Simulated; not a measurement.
ScAg₂ under strain

These are results of DFT PBE, scalar-relativistic, plane waves, PAW, not measurements. Run with 420 eV cutoff, 10×10×4 k-mesh, Gaussian smearing of 0.10 eV, no spin polarisation.

Starting point, cell and atoms relaxed:

```xyz
6
Lattice="3.5683 0.0000 0.0000 0.0000 3.5683 0.0000 0.0000 0.0000 8.9660" Properties=species:S:1:pos:R:3 pbc="T T T"
Sc    0.0000    0.0000    0.0000
Sc    1.7842    1.7842    4.4830
Ag    1.7842    1.7842    1.4903
Ag    0.0000    0.0000    2.9928
Ag    0.0000    0.0000    5.9733
Ag    1.7842    1.7842    7.4758
```

Deformation: all cell vectors scaled alike, the atoms relaxed, all within the symmetry that the strain leaves. Energies are extrapolated to zero smearing. On this cell's mesh the reference holds a stress of up to 0.16 GPa.

(1) Give the structure at +1.0 %.

Answers

(1)
```xyz
6
Lattice="3.6040 0.0000 0.0000 0.0000 3.6040 0.0000 0.0000 0.0000 9.0557" Properties=species:S:1:pos:R:3 pbc="T T T"
Sc    0.0000    0.0000    0.0000
Sc    1.8020    1.8020    4.5278
Ag    1.8020    1.8020    1.5025
Ag    0.0000    0.0000    3.0254
Ag    0.0000    0.0000    6.0303
Ag    1.8020    1.8020    7.5532
```
Space group I4/mmm (139), 4.6 meV/atom over the relaxed crystal.

Wall time of the runs with 6 atoms in the input, where recorded: PBE single point, 12 s; PBE relaxation (6 runs), 71 s to 1.8 min each. They ran on one thread (processor not recorded). Each time covers all that its run computed. The program was a development build.
